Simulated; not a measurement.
## Run times of several calculations on ZrSnF₆

Cell: 16 atoms, space group P2/c, a = 6.612 Å, b = 5.250 Å, c = 7.393 Å, α = 90.00°, β = 120.40°, γ = 90.00°.

All runs are DFT with the program on 1 thread of Arm Neoverse V2 (aarch64; 32 cores open to the job, memory cap 3.0 GiB, no GPU), a shared host.

Problem. Rank the runs by wall time, shortest first.
A. single point at relaxed positions, r2SCAN, 500 eV, 4×4×4 k-points, smearing 0.02 eV
B. relaxation of the ions, PBE, 420 eV, 4×4×4 k-points, smearing 0.02 eV
C. single point, PBE, 420 eV, 4×4×4 k-points, smearing 0.02 eV

Solution. C (57 s, 0.75 GiB), A (1.7 min, 1.2 GiB), B (2.7 min, 0.79 GiB).
